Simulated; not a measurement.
A run of the program is set up as follows.

Contents of input.yaml:

```yaml
crystal:
  lattice:
    - [-1.5163358507, 1.5163358507, 1.5163358507]
    - [1.5163358507, -1.5163358507, 1.5163358507]
    - [1.5163358507, 1.5163358507, -1.5163358507]
  atoms:
    - { symbol: W, position: [0.0, 0.0, 0.0] }
kpoints:
  mp_grid: { grid: [12, 12, 12] }
scf:
  occupations: { method: methfessel_paxton, width: 0.2 }
hamiltonian:
  xc: r2scan
  pseudopotentials: { kind: all_electron, lapw: { basis_error: 0.001 } }
output:
  forces: true
  stress: true
  eigenvalues: true
  dos: { projected: false, de: 0.2, e_range: [-20, 8] }
```

Potentials or basis: all-electron LAPW, scalar-relativistic.

Command:

```console
$ dft run input.yaml --threads 1 --pin off --max-ram 3072MiB --backend cpu --events-out ev --progress --plain --runs-dir out
```

**Question.** Estimate the pressure.

**Answer.** 53.6 GPa.

**Question.** What does it give for the band gap on the k mesh?

**Answer.** None (metal or under the smearing width).

States per cell in windows of 1 eV (zero at the Fermi level; states under -8 eV left out):
| from (eV) | total |
| --- | --- |
| -8.0 | 0.30 |
| -7.0 | 0.74 |
| -6.0 | 0.86 |
| -5.0 | 0.74 |
| -4.0 | 1.06 |
| -3.0 | 1.21 |
| -2.0 | 0.58 |
| -1.0 | 0.32 |
| 0.0 | 0.49 |
| 1.0 | 0.77 |
| 2.0 | 0.84 |
| 3.0 | 1.13 |
| 4.0 | 0.97 |
| 5.0 | 0.46 |
| 6.0 | 0.29 |
| 7.0 | 0.27 |

Caveat: so large a pressure means that the cell lies far from this level's equilibrium, or that cutoff or potentials fall short. The run has no spin-orbit coupling, so splittings on W are missing.

Time and hardware: the run behind this took 11 s on one thread of Intel Xeon at 2.7 GHz, with a peak memory of 0.37 GiB. The host was shared with other jobs. The program was a development build.
